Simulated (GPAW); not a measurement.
Here is a GPAW 26.7.0 calculation.

Contents of run.py:

```python
from ase.filters import FrechetCellFilter
from ase.io import read, write
from ase.optimize import BFGS
from ase.units import GPa
from gpaw import GPAW, PW

atoms = read('POSCAR')

calc = GPAW(mode=PW(600),
            xc='RPBE',
            kpts={'size': (9, 9, 9), 'gamma': True},
            occupations={'name': 'fermi-dirac', 'width': 0.05},
            nbands=19,
            convergence={'density': 1e-05, 'forces': 0.0001},
            maxiter=150,
            txt='gpaw.txt')
atoms.calc = calc
opt = BFGS(FrechetCellFilter(atoms, scalar_pressure=1 * GPa), trajectory='relax.traj', logfile='-')
done = opt.run(fmax=0.05, steps=60)
calc.write('gs.gpw')
write('result.traj', atoms)
print('Converged:', done)
print('Cell:', atoms.cell.cellpar().round(4))
print('Volume:', round(atoms.get_volume(), 4))
print(atoms.get_scaled_positions().round(5))
```

The input POSCAR:

```
ZrS
1.0
    0.0000000000      2.6250000000      2.6250000000
    2.6250000000      0.0000000000      2.6250000000
    2.6250000000      2.6250000000      0.0000000000
Zr S
1 1
Direct
    0.0000000000      0.0000000000      0.0000000000
    0.5000000000      0.5000000000      0.5000000000
```

Potentials or basis: the program's PAW data sets (release 1.2.1) made for this functional, pw.

Run with:

```bash
$ OMP_NUM_THREADS=1 python run.py
```

Q: Predict the relaxed cell.

A: a = 3.706 Å, b = 3.706 Å, c = 3.706 Å, α = 60.00°, β = 60.00°, γ = 60.00°.

Q: Estimate the relaxed volume.

A: 17.99 Å³/atom.

Q: Estimate the space group after relaxing (to 0.05 Å).

A: Fm-3m (No. 225).

Q: Estimate the band gap on the k mesh.

A: None (metal or under the smearing width).

Final structure:
```
CELL_PARAMETERS angstrom
0.00000 2.62044 2.62044
2.62044 0.00000 2.62044
2.62044 2.62044 0.00000
ATOMIC_POSITIONS crystal
Zr 0.00000 0.00000 0.00000
S 0.50000 0.50000 0.50000
```

Caveat: the real-space grid changes only in steps as the cell moves.

Cost: the RPBE cell relaxation behind this (2 atoms in its input) took 36 s of wall time on one thread of Arm Neoverse V2. The host was shared, so the time is rough.
